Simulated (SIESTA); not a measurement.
The system is CdTe.

```
CELL_PARAMETERS angstrom
4.63327 0.00000 0.00000
-2.31663 4.01253 0.00000
0.00000 0.00000 7.60243
ATOMIC_POSITIONS crystal
Te 0.66667 0.33333 0.87464
Te 0.33333 0.66667 0.37464
Cd 0.66667 0.33333 0.50036
Cd 0.33333 0.66667 0.00036
```

Measurements of this composition are mostly on another form, of space group No. 216.

Base run:

- Program: SIESTA 5.4.2
- Functional: LDA
- Potentials or basis: PseudoDojo 0.4 standard (LDA files)
- Basis: DZP (energy shift 0.003 Ry; two zetas on semicore shells)
- Grid cutoff: 800 Ry
- Energy shift: 0.003 Ry
- k mesh: 7 × 7 × 4
- Occupations: fermi-dirac, width 0.05 eV
- Spin: no spin polarisation

Its results: band gap on the k mesh 0.65 eV, direct; pressure -3.1 GPa; largest force 0.008 eV/Å.

Problem. The run is repeated on the same cell with these changes: functional from LDA to PBEsol; potentials or basis from PseudoDojo 0.4 standard (LDA files) to PseudoDojo 0.4 standard (PBEsol files). What comes out?

Solution. Band gap on the k mesh 0.80 eV, direct; pressure -1.6 GPa; largest force 0.005 eV/Å.

Caveats: spin-orbit coupling is left out, which moves the levels of the heavy elements; the basis of atomic orbitals isn't converged, which shifts pressures, moduli and gaps.

Wall-clock times with 4 atoms in the input: LDA band structure, 50 s; PBEsol band structure, 56 s. They ran on one thread of Arm Neoverse V1. Launch command of the longer: `siesta CdTe.fdf > CdTe.out 2>&1`. Each time covers all that its run computed. The hosts were shared with other jobs.
